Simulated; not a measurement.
# SnS: the cost of one run

Computed with an electronic-structure code (DFT LDA, scalar-relativistic, plane waves, PAW, unless a step's input says otherwise).

The COD cell was measured well above room temperature, so it is larger than a cold one.

1 further run of the same task is left out (set aside as unsound or not needed).

### Step 1. The starting structure

The structure is orthorhombic, space group Cmcm (No. 63). Conventional cell: a = 4.148 Å, b = 11.480 Å, c = 4.177 Å, α = 90.00°, β = 90.00°, γ = 90.00°. Around Sn (site symmetry m2m) lie 5 S at 2.63 to 2.96 Å. S (site symmetry m2m) is surrounded by 5 Sn at 2.63 to 2.96 Å.

Structure file:

```
Sn S
1.0
     2.07400   -5.74000    0.00000
     2.07400    5.74000    0.00000
     0.00000    0.00000    4.17700
Sn S
2 2
Direct
  0.88000 0.12000 0.25000
  0.12000 0.88000 0.75000
  0.65100 0.34900 0.25000
  0.34900 0.65100 0.75000
```

The cell is taken as given, not relaxed at this level.

### Step 2. Zero of energy

Reference values: F = -13499.8116 eV; pressure -5.75 GPa; largest force 0.565 eV/Å; gap on the mesh 0.70 eV. It was computed beforehand with the settings of the runs below.

### Step 3. The scan: biaxial against axial strain

The cell is strained by p along both x and y and by q along z, with fractional coordinates fixed.

### Step 4. At p = -0.050, q = -0.050

File input.yaml:

```yaml
crystal:
  lattice:
    - [1.9703, -5.453, 0.0]
    - [1.9703, 5.453, 0.0]
    - [0.0, 0.0, 3.96815]
  atoms:
    - { symbol: Sn, position: [0.88, 0.12, 0.25] }
    - { symbol: Sn, position: [0.12, 0.88, 0.75] }
    - { symbol: S, position: [0.651, 0.349, 0.25] }
    - { symbol: S, position: [0.349, 0.651, 0.75] }
basis:
  ecutwfc: 420
kpoints:
  mp_grid: { grid: [8, 8, 8] }
hamiltonian:
  xc: lda
scf:
  occupations: { method: gaussian, width: 0.05 }
output:
  forces: true
  stress: true
  eigenvalues: true
```

Launch:

```sh
> dft run input.yaml --threads 1 --pin off --max-ram 2560MiB --backend cpu --events-out ev --progress --plain --runs-dir out
```

**Question.** How long does this run take on 1 thread of Intel Xeon at 2.70GHz, shared host, and how much memory does it need?

About 14 s, with a peak of 0.47 GiB.
